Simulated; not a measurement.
Input and command of a calculation (plane waves; scalar-relativistic PAW potentials unless the input names others):

```yaml
crystal:
  lattice:
    - [3.6530201928, 0.0, 0.0]
    - [0.0, 3.6530201928, 0.0]
    - [0.0, 0.0, 25.3323014004]
  atoms:
    - { symbol: Zr, position: [0.5, 0.5, 0.307008623] }
    - { symbol: S, position: [0.0, 0.0, 0.2863599909] }
    - { symbol: Zr, position: [0.0, 0.0, 0.3949351656] }
    - { symbol: S, position: [0.5, 0.5, 0.4011054988] }
    - { symbol: Zr, position: [0.5, 0.5, 0.4999999377] }
    - { symbol: S, position: [0.0, 0.0, 0.5000000286] }
    - { symbol: Zr, position: [0.0, 0.0, 0.6050649255] }
    - { symbol: S, position: [0.5, 0.5, 0.5988944406] }
    - { symbol: Zr, position: [0.5, 0.5, 0.6929913656] }
    - { symbol: S, position: [0.0, 0.0, 0.7136400237] }
basis:
  ecutwfc: 420
kpoints:
  mp_grid: { grid: [10, 10, 1] }
hamiltonian:
  xc: pbesol
scf:
  occupations: { method: fixed }
  max_iter: 50
output:
  forces: true
  eigenvalues: true
efield:
  axis: 3
  dipole_correction: true
  ramp_width: 0.04
```

```bash
dft run input.yaml --threads 1 --pin off --max-ram 2560MiB --backend cpu --events-out ev --progress --plain --runs-dir out
```

Abridged log:
```
Basis set: ecut = 420 eV, 6597 PW (Γ), exchange–correlation on 50×50×360 points (8 copies of the dense FFT grid, shifted against one another)
Bands: 55, of which v1, the nominal top of the filled ones, is band 45 counted from 1 (44 counted from 0)
Symmetry: 8 space group operations
k-points: 21 of 100
SCF iter   1: F=—  HF=-25081.142598 eV  |F-HF|=—  |Δ(HF+E_count)|=         —  Δρ=5.57e-3  dr2=1.06e0  ethr=1.77e-3  p= 0.000 e·Å  D=-1.12e-7 V/Å  ΔV_dip=0.00 eV  dr2_dipole=1.19e-6  V_vac-E_F(+/−)=3.15/3.15 eV  ⟨swp⟩=5.7  Hψ=4428  notcnv=0  defer=144
efield: sawtooth ramp at fractional position 0.9800 (placed from the atoms, in the widest stretch of the axis that holds none; the zero of the levels goes with the place), width 0.0400; the density the first Hamiltonian is built on has a dipole p =  0.000 e·Å; the dipole correction subtracts the counter field D = -1.12e-7 V/Å, which shifts the + side's vacuum level by +0.00 eV against the − side's; the planar-averaged density in the ramp window peaks in size at 2.1e-5 e/Å³
SCF iter   2: F=—  HF=-25081.381443 eV  |F-HF|=—  |Δ(HF+E_count)|=   2.39e-1  Δρ=1.18e-2  dr2=9.21e0  ethr=1.18e-3  p=0.000 e·Å  D=1.20e-4 V/Å  ΔV_dip= 0.00 eV  dr2_dipole=1.24e-3  V_vac-E_F(+/−)=2.62/2.62 eV  ⟨swp⟩=3.1  Hψ=1742  notcnv=0  defer=155  κ⁻¹=1.0e0(r=1)
density mixer auto → broyden: gapped, with many states about μ (density of states about μ 1.67 of a free-electron gas's, 60 screened modes)
SCF iter   3: F=—  HF=-25081.096911 eV  |F-HF|=—  |Δ(HF+E_count)|=   2.85e-1  Δρ=2.14e-3  dr2=4.23e-2  ethr=1.18e-3  p=-0.002 e·Å  D=-8.48e-4 V/Å  ΔV_dip=0.02 eV  dr2_dipole=1.21e-2  V_vac-E_F(+/−)=3.01/2.99 eV  ⟨swp⟩=3.1  Hψ=1517  notcnv=0  defer=162  κ⁻¹=1.6e-3(r=2)
SCF iter   4: F=—  HF=-25081.117012 eV  |F-HF|=—  |Δ(HF+E_count)|=   2.01e-2  Δρ=3.13e-3  dr2=1.44e0  ethr=4.70e-5  p=0.014 e·Å  D=7.76e-3 V/Å  ΔV_dip=-0.20 eV  dr2_dipole=1.00e0  V_vac-E_F(+/−)=2.88/3.08 eV  ⟨swp⟩=2.7  Hψ=1656  notcnv=0  defer=168  κ⁻¹=8.1e-4(r=3)
SCF iter   5: F=—  HF=-25081.097799 eV  |F-HF|=—  |Δ(HF+E_count)|=   1.92e-2  Δρ=8.06e-4  dr2=2.84e-3  ethr=4.70e-5  p= 0.000 e·Å  D=-2.18e-4 V/Å  ΔV_dip=0.01 eV  dr2_dipole=1.90e-4  V_vac-E_F(+/−)=2.97/2.97 eV  ⟨swp⟩=2.5  Hψ=1239  notcnv=0  defer=167  κ⁻¹=9.0e-5(r=4)
SCF iter   6: F=—  HF=-25081.098445 eV  |F-HF|=—  |Δ(HF+E_count)|=   6.46e-4  Δρ=3.04e-4  dr2=1.04e-3  ethr=3.16e-6  p= 0.000 e·Å  D=-1.31e-4 V/Å  ΔV_dip=0.00 eV  dr2_dipole=4.61e-5  V_vac-E_F(+/−)=2.96/2.96 eV  ⟨swp⟩=2.1  Hψ=1630  notcnv=0  defer=168  κ⁻¹=1.5e-5(r=5)
SCF iter   7: F=—  HF=-25081.098606 eV  |F-HF|=—  |Δ(HF+E_count)|=   1.60e-4  Δρ=1.37e-4  dr2=1.29e-4  ethr=1.16e-6  p=0.000 e·Å  D=4.08e-6 V/Å  ΔV_dip= 0.00 eV  dr2_dipole=1.94e-6  V_vac-E_F(+/−)=2.96/2.96 eV  ⟨swp⟩=2.0  Hψ=1170  notcnv=0  defer=156  κ⁻¹=8.0e-6(r=6)
SCF iter   8: F=—  HF=-25081.098663 eV  |F-HF|=—  |Δ(HF+E_count)|=   5.73e-5  Δρ=6.33e-5  dr2=4.48e-5  ethr=1.43e-7  p= 0.000 e·Å  D=-1.58e-5 V/Å  ΔV_dip=0.00 eV  dr2_dipole=5.93e-6  V_vac-E_F(+/−)=2.97/2.97 eV  ⟨swp⟩=2.6  Hψ=1864  notcnv=0  defer=137  κ⁻¹=1.2e-6(r=7)
SCF iter   9: F=—  HF=-25081.098172 eV  |F-HF|=—  |Δ(HF+E_count)|=   4.91e-4  Δρ=3.74e-5  dr2=1.21e-5  ethr=4.97e-8  p=0.000 e·Å  D=1.34e-5 V/Å  ΔV_dip= 0.00 eV  dr2_dipole=4.98e-7  V_vac-E_F(+/−)=2.97/2.97 eV  ⟨swp⟩=2.0  Hψ=1279  notcnv=0  defer=114  κ⁻¹=3.9e-7(r=8)
SCF iter  10: F=—  HF=-25081.098177 eV  |F-HF|=—  |Δ(HF+E_count)|=   4.87e-6  Δρ=1.95e-5  dr2=9.65e-6  ethr=1.35e-8  p= 0.000 e·Å  D=-1.97e-5 V/Å  ΔV_dip=0.00 eV  dr2_dipole=1.48e-6  V_vac-E_F(+/−)=2.97/2.97 eV  ⟨swp⟩=2.3  Hψ=1470  notcnv=0  defer=115  κ⁻¹=2.1e-7(r=8)
SCF iter  11: F=—  HF=-25081.098178 eV  |F-HF|=—  |Δ(HF+E_count)|=   9.56e-7  Δρ=9.22e-6  dr2=5.57e-7  ethr=1.07e-8  p= 0.000 e·Å  D=-1.68e-6 V/Å  ΔV_dip=0.00 eV  dr2_dipole=2.56e-8  V_vac-E_F(+/−)=2.97/2.97 eV  ⟨swp⟩=2.0  Hψ=1165  notcnv=0  defer=116  κ⁻¹=9.9e-8(r=8)
SCF iter  12: F=—  HF=-25081.098178 eV  |F-HF|=—  |Δ(HF+E_count)|=   2.06e-7  Δρ=3.93e-6  dr2=1.23e-7  ethr=6.19e-10  p= 0.000 e·Å  D=-2.32e-7 V/Å  ΔV_dip=0.00 eV  dr2_dipole=2.14e-8  V_vac-E_F(+/−)=2.97/2.97 eV  ⟨swp⟩=2.1  Hψ=1553  notcnv=0  defer=116  κ⁻¹=4.2e-8(r=8)
SCF iter  13: F=-25081.098178 eV  HF=-25081.098178 eV  |F-HF|=1.98e-8  |Δ(HF+E_count)|=   2.90e-8  Δρ=1.95e-6  dr2=2.84e-8  ethr=1.11e-10  p= 0.000 e·Å  D=-7.26e-7 V/Å  ΔV_dip=0.00 eV  dr2_dipole=1.85e-10  V_vac-E_F(+/−)=2.97/2.97 eV  ⟨swp⟩=17.8  Hψ=5780  notcnv=0
SCF 1 converged in 13 iterations: F = -25081.098178 eV  dr2 = 2.84e-8
SCF converged after 13 iterations
Stability not checked: this state was not tested for a lower state beside it, because the mixer in use, unlike msr1, does not test its closes by its own steps (another_mixer; see scf.mixing.algorithm and scf.lower_state_search)
Free energy (F): -25081.098178 eV
Harris-Foulkes:  -25081.098178 eV  (|F-HF|=1.98e-8)
Internal energy: -25081.098178 eV  (E = F + TS)
E sigma→0 (E₀):  -25081.098178 eV
Fermi energy:    6.582608 eV
Dipole field:    D = -0.000015 V/Å  (p = -0.000028 e·Å, saw-weighted, corrected)
Work function:   Φ+ = 2.9701 eV   Φ− = 2.9697 eV
Levels:          The Fermi level and band energies are counted from a zero that moves with the ramp; work functions are not
--- Forces (eV/Å), atoms counted from 1 ---
  atom   1  Zr     0.00000000     0.00000000     0.61202437
  atom   2  S      0.00000000     0.00000000    -0.56952801
  atom   3  Zr     0.00000000     0.00000000    -0.40192758
  atom   4  S      0.00000000     0.00000000     0.01955684
  atom   5  Zr     0.00000000     0.00000000    -0.00000223
  atom   6  S      0.00000000     0.00000000     0.00000788
  atom   7  Zr     0.00000000     0.00000000     0.40193284
  atom   8  S      0.00000000     0.00000000    -0.01955448
  atom   9  Zr     0.00000000     0.00000000    -0.61203167
  atom  10  S      0.00000000     0.00000000     0.56952824
```

Q: What should be changed?

A: The fault is fixed occupations on a metal: they fill the same number of bands at every k-point, while the true filling differs from point to point (scf.occupations: {"method": "gaussian", "width": 0.1} → {"method": "fixed"}, the first being the value of the sound run). Setting it back cures it. The log, from which this was withheld above, says: «WARN: a fill by count may have filled part of one level: at k-index 20 the highest filled band, 6.442832 eV, and the lowest empty band, 6.442832 eV, stand 1.350e-13 eV apart, within the solve's uncertainty, 3.162e-4 eV. If they are one level, whatever splits it, however little, can move the result. A smearing (`scf.occupations.method` with a `width`) well over the split that the run's distortions make …» The run converged all the same, with an energy at zero smearing 125 meV/atom above the reference's, largest force 0.612 eV/Å, no gap on the mesh, so convergence alone doesn't show that an input is right. A reference run on usual settings, whose relaxation ended at this geometry, converged, and the end of its own relaxation has largest force 0.011 eV/Å, no gap on the mesh.

It took 110 s on 1 thread of Intel(R) Xeon(R) Processor @ 2.50GHz (Skylake/Cascade Lake) (shared host), peak memory 0.64 GiB.